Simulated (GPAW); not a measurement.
# PtSe2 (Sudovikovite) (P-3m1) in GPAW: notebook

The runs below take PtSe2 (Sudovikovite) through relaxation of cell and atoms, single point, with mBEEF, PBE, RPBE+D3.

Everything below comes from runs of GPAW 26.7.0. Logs are shortened: lines on timing, memory, paths and dates and some standing lists are left out, and cuts for length are marked. The log counts tension as positive stress, the text compression.

### Step 1. The crystal as given

Symmetry: P-3m1, No. 164, trigonal system. The conventional cell has a = 3.724 Å, b = 3.724 Å, c = 5.062 Å, α = 90.00°, β = 90.00°, γ = 120.00°. Pt (site symmetry -3m) is surrounded by 6 Se at 2.49 Å. Se (site symmetry 3m) is surrounded by 3 Pt at 2.49 Å.

### Step 2. Relaxation of cell and atoms, mBEEF

Contents of run.py:

```python
from ase.filters import FrechetCellFilter
from ase.io import read, write
from ase.optimize import BFGS
from gpaw import GPAW, PW

atoms = read('PtSe2.xyz')

calc = GPAW(mode=PW(600),
            xc='mBEEF',
            kpts={'size': (6, 6, 4), 'gamma': True},
            occupations={'name': 'fermi-dirac', 'width': 0.05},
            nbands=26,
            convergence={'density': 1e-06, 'energy': 1e-06, 'eigenstates': 1e-10},
            maxiter=150,
            txt='gpaw.txt')
atoms.calc = calc
opt = BFGS(FrechetCellFilter(atoms), trajectory='relax.traj', logfile='-')
done = opt.run(fmax=0.02, steps=60)
calc.write('gs.gpw')
write('result.traj', atoms)
print('Converged:', done)
print('Cell:', atoms.cell.cellpar().round(4))
print('Volume:', round(atoms.get_volume(), 4))
print(atoms.get_scaled_positions().round(5))
```

Contents of PtSe2.xyz:

```xyz
3
Lattice="3.7240000000 0.0000000000 0.0000000000 -1.8620000000 3.2250786037 0.0000000000 0.0000000000 0.0000000000 5.0620000000" Properties=species:S:1:pos:R:3 pbc="T T T"
Pt     0.0000000000      0.0000000000      0.0000000000
Se     1.8620000002      1.0750262011      3.7965000000
Se    -0.0000000002      2.1500524026      1.2655000000
```

Potentials or basis: GPAW PAW data sets (gpaw-data 1.2.1), pw.

Launch:

```bash
$ OMP_NUM_THREADS=1 python run.py
```

gpaw.txt:

```text
__  _  _
 | _ |_)|_||  |
 |__||  | ||/\| - 26.7.0

Input parameters:
  mode=PW(ecut=600.0),
  convergence={'density': 1e-06, 'energy': 1e-06, 'eigenstates': 1e-10},
  kpts=MonkhorstPack(size=(6, 6, 4), gamma=True),
  maxiter=150,
  nbands=26,
  occupations=Occupations(name='fermi-dirac', width=0.05),
  xc=XC(name='mBEEF')

Diagonalizing LCAO Hamiltonian
Converting LCAO to pw mode

            Se

        Se

       Pt

Atoms  # Å, Bohr magnetons
|   | symbol |         x |        y |        z |    initial magnetic moments |
|---|--------|-----------|----------|----------|-----------------------------|
| 0 |     Pt |  0.000000 | 0.000000 | 0.000000 | ( 0.0000,  0.0000,  0.0000) |
| 1 |     Se |  1.862000 | 1.075026 | 3.796500 | ( 0.0000,  0.0000,  0.0000) |
| 2 |     Se | -0.000000 | 2.150052 | 1.265500 | ( 0.0000,  0.0000,  0.0000) |

Unit cell  # Å
| periodic |         x |        y |        z |  lengths |     angles |
|----------|-----------|----------|----------|----------|------------|
|      yes |  3.724000 | 0.000000 | 0.000000 | 3.724000 |  90.000000 |
|      yes | -1.862000 | 3.225079 | 0.000000 | 3.724000 |  90.000000 |
|      yes |  0.000000 | 0.000000 | 5.062000 | 5.062000 | 120.000000 |

Number of symmetries: 12
Symmetry operations  # r_c * U_cc + t_c -> r_c
|    | kind |            matrix            |
|----|------|------------------------------|
|  0 |  σ   |  1, 1, 0,  0,-1, 0,  0, 0, 1 |
|  1 |  S6  |  1, 1, 0, -1, 0, 0,  0, 0,-1 |
|  2 |  E   |  1, 0, 0,  0, 1, 0,  0, 0, 1 |
|  3 |  C2  |  1, 0, 0, -1,-1, 0,  0, 0,-1 |
|  4 |  C2  |  0, 1, 0,  1, 0, 0,  0, 0,-1 |
|  5 |  C3  |  0, 1, 0, -1,-1, 0,  0, 0, 1 |
|  6 |  S6  |  0,-1, 0,  1, 1, 0,  0, 0,-1 |
|  7 |  σ   |  0,-1, 0, -1, 0, 0,  0, 0, 1 |
|  8 |  σ   | -1, 0, 0,  1, 1, 0,  0, 0, 1 |
|  9 |  i   | -1, 0, 0,  0,-1, 0,  0, 0,-1 |
| 10 |  C3  | -1,-1, 0,  1, 0, 0,  0, 0, 1 |
| 11 |  C2  | -1,-1, 0,  0, 1, 0,  0, 0,-1 |
[... 175 lines left out ...]
|          6 |         1.188 |     2.000 |
|          7 |         1.190 |     2.000 |
|          8 |         3.545 |     2.000 |
|          9 |         3.598 |     2.000 |
|         10 |         5.032 |     2.000 |
[... 8 lines left out ...]
|         19 |        15.489 |     0.000 |
|         20 |        20.402 |     0.000 |
|        ... |               |           |
|         25 |        21.112 |     0.000 |

No gap
No difference between direct/indirect transitions

Stress tensor  # eV/Ang^3
|         x |         y |         z |
|-----------|-----------|-----------|
| -0.008534 | -0.000000 |  0.000000 |
| -0.000000 | -0.008534 |  0.000000 |
|  0.000000 |  0.000000 | -0.016585 |

Forces  # eV/Ang
|       x |        y |        z |
|---------|----------|----------|
| 0.00000 |  0.00000 |  0.00000 |  # Pt   0
| 0.00000 |  0.00000 |  0.24931 |  # Se   1
| 0.00000 | -0.00000 | -0.24931 |  # Se   2

Interpolating wave functions to new cell

            Se

        Se

       Pt

Atoms  # Å, Bohr magnetons
|   | symbol |         x |        y |         z |    initial magnetic moments |
|---|--------|-----------|----------|-----------|-----------------------------|
| 0 |     Pt |  0.000000 | 0.000000 | -0.000000 | ( 0.0000,  0.0000,  0.0000) |
| 1 |     Se |  1.863534 | 1.075912 |  3.806148 | ( 0.0000,  0.0000,  0.0000) |
| 2 |     Se | -0.000000 | 2.151824 |  1.263960 | ( 0.0000,  0.0000,  0.0000) |

Unit cell  # Å
| periodic |         x |         y |         z |  lengths |     angles |
|----------|-----------|-----------|-----------|----------|------------|
|      yes |  3.727068 |  0.000000 | -0.000000 | 3.727068 |  90.000000 |
|      yes | -1.863534 |  3.227736 | -0.000000 | 3.727068 |  90.000000 |
|      yes | -0.000000 | -0.000000 |  5.070108 | 5.070108 | 120.000000 |
[... 193 lines left out ...]
|          6 |         1.148 |     2.000 |
|          7 |         1.150 |     2.000 |
|          8 |         3.506 |     2.000 |
|          9 |         3.558 |     2.000 |
|         10 |         4.998 |     2.000 |
[... 8 lines left out ...]
|         19 |        15.438 |     0.000 |
|         20 |        20.330 |     0.000 |
|        ... |               |           |
|         25 |        21.060 |     0.000 |

No gap
No difference between direct/indirect transitions

Stress tensor  # eV/Ang^3
|         x |         y |         z |
|-----------|-----------|-----------|
| -0.007029 | -0.000000 |  0.000000 |
|  0.000000 | -0.007029 |  0.000000 |
|  0.000000 |  0.000000 | -0.016174 |

Forces  # eV/Ang
|        x |        y |        z |
|----------|----------|----------|
|  0.00000 |  0.00000 |  0.00000 |  # Pt   0
|  0.00000 | -0.00000 |  0.24349 |  # Se   1
| -0.00000 |  0.00000 | -0.24349 |  # Se   2
[... 5 lines left out ...]
        Se

       Pt

Atoms  # Å, Bohr magnetons
|   | symbol |         x |         y |        z |    initial magnetic moments |
|---|--------|-----------|-----------|----------|-----------------------------|
| 0 |     Pt |  0.000000 | -0.000000 | 0.000000 | ( 0.0000,  0.0000,  0.0000) |
| 1 |     Se |  1.890050 |  1.091221 | 4.004246 | ( 0.0000,  0.0000,  0.0000) |
| 2 |     Se | -0.000000 |  2.182442 | 1.231311 | ( 0.0000,  0.0000,  0.0000) |

Unit cell  # Å
| periodic |         x |         y |         z |  lengths |     angles |
|----------|-----------|-----------|-----------|----------|------------|
|      yes |  3.780100 |  0.000000 | -0.000000 | 3.780100 |  90.000000 |
|      yes | -1.890050 |  3.273663 |  0.000000 | 3.780100 |  90.000000 |
|      yes | -0.000000 | -0.000000 |  5.235557 | 5.235557 | 120.000000 |
[... 234 lines left out ...]
        Se

       Pt

Atoms  # Å, Bohr magnetons
|   | symbol |         x |         y |        z |    initial magnetic moments |
|---|--------|-----------|-----------|----------|-----------------------------|
| 0 |     Pt |  0.000000 | -0.000000 | 0.000000 | ( 0.0000,  0.0000,  0.0000) |
| 1 |     Se |  1.893994 |  1.093498 | 4.066918 | ( 0.0000,  0.0000,  0.0000) |
| 2 |     Se | -0.000000 |  2.186996 | 1.222360 | ( 0.0000,  0.0000,  0.0000) |

Unit cell  # Å
| periodic |         x |         y |         z |  lengths |     angles |
|----------|-----------|-----------|-----------|----------|------------|
|      yes |  3.787987 |  0.000000 | -0.000000 | 3.787987 |  90.000000 |
|      yes | -1.893994 |  3.280493 | -0.000000 | 3.787987 |  90.000000 |
|      yes | -0.000000 | -0.000000 |  5.289277 | 5.289277 | 120.000000 |
[... 236 lines left out ...]
        Se

       Pt

Atoms  # Å, Bohr magnetons
|   | symbol |         x |         y |        z |    initial magnetic moments |
|---|--------|-----------|-----------|----------|-----------------------------|
| 0 |     Pt |  0.000000 | -0.000000 | 0.000000 | ( 0.0000,  0.0000,  0.0000) |
| 1 |     Se |  1.897428 |  1.095480 | 4.236117 | ( 0.0000,  0.0000,  0.0000) |
| 2 |     Se | -0.000000 |  2.190961 | 1.203468 | ( 0.0000,  0.0000,  0.0000) |

Unit cell  # Å
| periodic |         x |         y |         z |  lengths |     angles |
|----------|-----------|-----------|-----------|----------|------------|
|      yes |  3.794856 | -0.000000 | -0.000000 | 3.794856 |  90.000000 |
|      yes | -1.897428 |  3.286441 | -0.000000 | 3.794856 |  90.000000 |
|      yes |  0.000000 | -0.000000 |  5.439585 | 5.439585 | 120.000000 |
[... 209 lines left out ...]
Gap: 0.582 eV
Transition (v -> c):
  (s=0, k=0, n=13, [0.00, 0.00, 0.00]) -> (s=0, k=10, n=14, [0.33, 0.00, -0.25])
Direct/indirect transitions are different
Direct gap: 1.299 eV
Transition at: (s=0, k=10, n=13, [0.33, 0.00, -0.25])

Stress tensor  # eV/Ang^3
|        x |        y |         z |
|----------|----------|-----------|
| 0.015894 | 0.000000 |  0.000000 |
| 0.000000 | 0.015894 |  0.000000 |
| 0.000000 | 0.000000 | -0.018256 |

Forces  # eV/Ang
|        x |       y |        z |
|----------|---------|----------|
| -0.00000 | 0.00000 |  0.00000 |  # Pt   0
|  0.00000 | 0.00000 | -0.20671 |  # Se   1
| -0.00000 | 0.00000 |  0.20671 |  # Se   2

Interpolating wave functions to new cell

            Se

        Se

       Pt
[... 230 lines left out ...]
Stress tensor  # eV/Ang^3
|         x |         y |         z |
|-----------|-----------|-----------|
|  0.010300 | -0.000000 |  0.000000 |
| -0.000000 |  0.010300 | -0.000000 |
|  0.000000 | -0.000000 | -0.021276 |

Forces  # eV/Ang
|        x |       y |        z |
|----------|---------|----------|
| -0.00000 | 0.00000 |  0.00000 |  # Pt   0
| -0.00000 | 0.00000 | -0.36760 |  # Se   1
|  0.00000 | 0.00000 |  0.36760 |  # Se   2

Interpolating wave functions to new cell

            Se

        Se

       Pt
[... 993 lines left out ...]
Stress tensor  # eV/Ang^3
|         x |         y |         z |
|-----------|-----------|-----------|
| -0.005874 |  0.000000 |  0.000000 |
|  0.000000 | -0.005874 |  0.000000 |
|  0.000000 |  0.000000 | -0.002800 |

Forces  # eV/Ang
|       x |        y |        z |
|---------|----------|----------|
| 0.00000 |  0.00000 |  0.00000 |  # Pt   0
| 0.00000 |  0.00000 | -0.03497 |  # Se   1
| 0.00000 | -0.00000 |  0.03497 |  # Se   2

Interpolating wave functions to new cell

            Se

        Se

       Pt
[... 224 lines left out ...]
Gap: 1.545 eV
Transition (v -> c):
  (s=0, k=4, n=13, [0.17, 0.00, 0.00]) -> (s=0, k=10, n=14, [0.33, 0.00, -0.25])
Direct/indirect transitions are different
Direct gap: 1.799 eV
Transition at: (s=0, k=4, n=13, [0.17, 0.00, 0.00])

Stress tensor  # eV/Ang^3
|         x |         y |        z |
|-----------|-----------|----------|
| -0.000113 | -0.000000 | 0.000000 |
|  0.000000 | -0.000113 | 0.000000 |
|  0.000000 |  0.000000 | 0.000106 |

Forces  # eV/Ang
|        x |       y |        z |
|----------|---------|----------|
|  0.00000 | 0.00000 |  0.00000 |  # Pt   0
|  0.00000 | 0.00000 |  0.01606 |  # Se   1
| -0.00000 | 0.00000 | -0.01606 |  # Se   2

Interpolating wave functions to new cell

            Se

        Se

       Pt
[... 225 lines left out ...]
Gap: 1.558 eV
Transition (v -> c):
  (s=0, k=4, n=13, [0.17, 0.00, 0.00]) -> (s=0, k=10, n=14, [0.33, 0.00, -0.25])
Direct/indirect transitions are different
Direct gap: 1.803 eV
Transition at: (s=0, k=4, n=13, [0.17, 0.00, 0.00])

Stress tensor  # eV/Ang^3
|        x |         y |        z |
|----------|-----------|----------|
| 0.000193 |  0.000000 | 0.000000 |
| 0.000000 |  0.000193 | 0.000000 |
| 0.000000 | -0.000000 | 0.000093 |

Forces  # eV/Ang
|        x |        y |        z |
|----------|----------|----------|
| -0.00000 |  0.00000 |  0.00000 |  # Pt   0
| -0.00000 |  0.00000 |  0.00638 |  # Se   1
|  0.00000 | -0.00000 | -0.00638 |  # Se   2

# Writing to gs.gpw (mode='')
```

Wall time 14 min (1 thread of AMD EPYC 9R14 (Zen 4), shared host); peak memory 1.5 GiB.

What came out:

```
Free energy                            : -457.9559 eV
Relaxed volume                         : 25.40 Å³/atom
Relaxed cell                           : a = 3.696 Å, b = 3.696 Å, c = 6.443 Å, α = 90.00°, β = 90.00°, γ = 120.00°
Space group after relaxing (to 0.05 Å) : P-3m1 (No. 164)
Energy gained by relaxing              : 62.7 meV/atom
Ionic steps                            : 12
Pressure after relaxing                : 0.0 GPa
Largest force after relaxing           : 0.006 eV/Å
Band gap on the k mesh                 : 1.56 eV, indirect (least direct gap 1.80 eV)
```

Forces in eV/Å, atoms in the order of the input:
```
Pt   0.000  0.000  0.000
Se   0.000  0.000  0.006
Se   0.000  0.000 -0.006
```

Step by step:
| step | energy change (eV) | largest force (eV/Å) | pressure (GPa) | volume (Å³) |
| --- | --- | --- | --- | --- |
| 1 | 0.0000 | 0.2493 | 1.80 | 60.80 |
| 2 | -0.0043 | 0.2435 | 1.61 | 60.99 |
| 3 | -0.0511 | 0.0894 | -0.89 | 64.79 |
| 4 | -0.0587 | 0.0156 | -1.04 | 65.73 |
| 5 | -0.0764 | 0.2067 | -0.72 | 67.84 |
| 6 | -0.0937 | 0.3676 | 0.04 | 69.17 |
| 7 | -0.1295 | 0.5746 | 1.76 | 71.24 |
| 8 | -0.1614 | 0.4774 | 2.40 | 72.27 |
| 9 | -0.1806 | 0.1373 | 1.54 | 73.23 |
| 10 | -0.1852 | 0.0350 | 0.78 | 74.24 |
| 11 | -0.1879 | 0.0161 | 0.01 | 75.80 |
| 12 | -0.1881 | 0.0064 | -0.03 | 76.21 |

Final structure:
```
CELL_PARAMETERS angstrom
3.69573 0.00000 0.00000
-1.84786 3.20059 0.00000
0.00000 0.00000 6.44299
ATOMIC_POSITIONS crystal
Pt 0.00000 0.00000 0.00000
Se 0.66667 0.33333 0.80102
Se 0.33333 0.66667 0.19898
```

Levels at points of the mesh, in eV from the valence-band top:
```csv
k point,band 10,band 11,band 12,band 13,band 14,band 15,band 16,band 17,band 18,band 19
"(0.00, 0.00, 0.00)",-3.35,-1.75,-0.22,-0.22,-0.20,3.03,3.03,5.03,5.71,8.58
"(0.00, 0.00, 0.50)",-3.36,-1.42,-1.29,-0.25,-0.25,3.10,3.10,5.74,6.65,8.16
"(0.50, 0.50, 0.00)",-2.86,-2.75,-2.35,-2.22,-1.95,2.31,2.89,5.20,6.68,8.66
"(0.50, 0.50, 0.50)",-2.86,-2.78,-2.44,-2.17,-1.49,2.54,2.74,4.95,6.34,7.93
```

Caveat: the real-space grid changes only in steps as the cell moves; the volume moved by over 15 % at a fixed basis, so the end points are rough; the PAW data sets were made with another functional, which shifts forces and pressure a little; spin-orbit coupling is left out, which moves the levels of the heavy elements; the volume moved by +25 % from the deposited cell, more than functionals usually miss. A k mesh can miss the band edges.

### Step 3. Single point, PBE

Contents of run.py:

```python
from ase.dft.bandgap import bandgap
from ase.io import read, write
from ase.units import GPa
from gpaw import GPAW, PW

atoms = read('PtSe2.cif')

calc = GPAW(mode=PW(400),
            xc='PBE',
            kpts={'size': (6, 6, 4), 'gamma': True},
            occupations={'name': 'fermi-dirac', 'width': 0.05},
            nbands=26,
            convergence={'density': 1e-05, 'energy': 1e-05},
            maxiter=60,
            txt='gpaw.txt')
atoms.calc = calc
energy = atoms.get_potential_energy()
forces = atoms.get_forces()
stress = atoms.get_stress()
calc.write('gs.gpw')
write('result.traj', atoms)
print(f'Energy: {energy:.6f} eV')
print('Forces (eV/A):')
print(forces.round(4))
print('Stress (GPa):', (stress / GPa).round(3))
print('Fermi level:', round(calc.get_fermi_level(), 4), 'eV')
print(f'Gap: {bandgap(calc)[0]:.4f} eV, direct: {bandgap(calc, direct=True)[0]:.4f} eV')
```

Contents of PtSe2.cif:

```cif
data_PtSe2
_cell_length_a 3.72400000
_cell_length_b 3.72400000
_cell_length_c 5.06200000
_cell_angle_alpha 90.00000000
_cell_angle_beta 90.00000000
_cell_angle_gamma 120.00000000
_space_group_name_H-M_alt 'P-3m1'
_space_group_name_Hall '-P 3 2"'
_space_group_IT_number 164
loop_
_space_group_symop_operation_xyz
'x,y,z'
'-x,-y,-z'
'-y,x-y,z'
'y,-x+y,-z'
'-x+y,-x,z'
'x-y,x,-z'
'y,x,-z'
'-y,-x,z'
'x-y,-y,-z'
'-x+y,y,z'
'-x,-x+y,-z'
'x,x-y,z'
loop_
_atom_site_label
_atom_site_type_symbol
_atom_site_symmetry_multiplicity
_atom_site_Wyckoff_symbol
_atom_site_fract_x
_atom_site_fract_y
_atom_site_fract_z
_atom_site_occupancy
Pt1 Pt 1 a 0.0000000000 0.0000000000 0.0000000000 1
Se1 Se 2 d 0.6666666667 0.3333333333 0.7500000000 1
```

Potentials or basis: GPAW PAW data sets (gpaw-data 1.2.1), pw.

Launch:

```bash
$ OMP_NUM_THREADS=1 python run.py
```

It took 9.3 s on 1 thread of AMD EPYC 9R14 (Zen 4), shared host; peak memory 0.15 GiB.

The run converged, but some of its settings lie outside the range that counts as converged, so its numbers aren't taken as properties of the crystal.

What came out:

```yaml
Free_energy: -14.4198 eV
Pressure: 6.6 GPa
Largest_force: 0.612 eV/Å
Band_gap_on_the_k_mesh: none (metal or under the smearing width)
```

Caveat: the cutoff is short for stress and forces, so pressures can be off by a GPa or more.

### Step 4. Relaxation of cell and atoms, RPBE+D3

Contents of run.py:

```python
from ase.calculators.mixing import SumCalculator
from ase.filters import FrechetCellFilter
from ase.io import read, write
from ase.optimize import BFGS
from dftd3.ase import DFTD3
from gpaw import GPAW, PW

atoms = read('PtSe2.xyz')

calc = GPAW(mode=PW(600),
            xc='RPBE',
            kpts={'size': (6, 6, 4), 'gamma': True},
            occupations={'name': 'fermi-dirac', 'width': 0.05},
            nbands=26,
            convergence={'density': 1e-05, 'energy': 1e-05},
            maxiter=150,
            txt='gpaw.txt')
atoms.calc = SumCalculator([calc, DFTD3(method='rpbe', damping='d3zero')])
opt = BFGS(FrechetCellFilter(atoms), trajectory='relax.traj', logfile='-')
done = opt.run(fmax=0.02, steps=40)
calc.write('gs.gpw')
write('result.traj', atoms)
print('Converged:', done)
print('Cell:', atoms.cell.cellpar().round(4))
print('Volume:', round(atoms.get_volume(), 4))
print(atoms.get_scaled_positions().round(5))
```

PtSe2.xyz is that of step 2.

Potentials or basis: the program's PAW data sets (release 1.2.1) made for this functional, pw.

Launch:

```bash
$ OMP_NUM_THREADS=1 python run.py
```

Wall time 2.7 min (1 thread of AMD EPYC 9R14 (Zen 4), shared host); peak memory 0.34 GiB.

It converged, with:

* Free energy: -14.8850 eV
* Relaxed volume: 19.99 Å³/atom
* Relaxed cell: a = 3.780 Å, b = 3.780 Å, c = 4.848 Å, α = 90.00°, β = 90.00°, γ = 120.00°
* Space group after relaxing (to 0.05 Å): P-3m1 (No. 164)
* Energy gained by relaxing: 26.9 meV/atom
* Ionic steps: 14
* Pressure after relaxing: 0.1 GPa
* Largest force after relaxing: 0.012 eV/Å
* Band gap on the k mesh: none (metal or under the smearing width)
* Dispersion energy per atom: -0.609 eV

Forces on the atoms (eV/Å):
```
Pt   0.000  0.000  0.000
Se   0.000  0.000 -0.012
Se   0.000  0.000  0.012
```

The path:
```csv
step,energy change (eV),largest force (eV/Å),pressure (GPa),volume (Å³)
1,0.0000,0.8536,5.73,60.80
2,-0.0358,0.5774,3.49,61.43
3,-0.0635,0.1069,-0.20,62.55
4,-0.0641,0.0669,-0.47,62.59
5,-0.0651,0.0161,-0.75,62.54
6,-0.0673,0.0619,-1.03,62.24
7,-0.0707,0.1455,-1.01,61.52
8,-0.0733,0.1562,-0.51,60.80
9,-0.0753,0.0887,0.22,60.30
10,-0.0764,0.0231,0.59,60.17
11,-0.0776,0.0276,0.77,60.05
12,-0.0795,0.0657,0.71,59.90
13,-0.0804,0.0443,0.34,59.90
14,-0.0806,0.0124,0.06,59.97
```

Final structure:
```cif
data_structure
_symmetry_space_group_name_H-M 'P 1'
_symmetry_Int_Tables_number 1
_cell_length_a 3.7795
_cell_length_b 3.7795
_cell_length_c 4.8476
_cell_angle_alpha 90.000
_cell_angle_beta 90.000
_cell_angle_gamma 120.000
_cell_volume 59.97
loop_
_atom_site_label
_atom_site_type_symbol
_atom_site_fract_x
_atom_site_fract_y
_atom_site_fract_z
_atom_site_occupancy
Pt1 Pt 0.00000 0.00000 0.00000 1
Se1 Se 0.66667 0.33333 0.73178 1
Se2 Se 0.33333 0.66667 0.26822 1
```

Levels at points of the mesh, in eV from the Fermi level:
| k point | band 11 | band 12 | band 13 | band 14 | band 15 | band 16 | band 17 | band 18 |
| --- | --- | --- | --- | --- | --- | --- | --- | --- |
| (0.00, 0.00, 0.00) | -2.44 | -0.95 | -0.95 | 0.77 | 1.00 | 1.00 | 3.52 | 4.18 |
| (0.00, 0.00, 0.50) | -2.86 | -1.69 | -1.69 | -1.68 | 2.27 | 2.27 | 5.10 | 6.58 |
| (0.50, 0.50, 0.00) | -3.60 | -3.22 | -3.16 | -2.83 | 0.49 | 2.44 | 5.12 | 6.21 |
| (0.50, 0.50, 0.50) | -3.24 | -2.98 | -2.46 | -1.07 | 0.56 | 1.47 | 4.95 | 5.04 |

Caveat: the real-space grid changes only in steps as the cell moves; pairwise dispersion overbinds metals, which lowers pressure and volume. The run has no spin-orbit coupling, so splittings on Pt are missing.

[end of part 1 of 2]
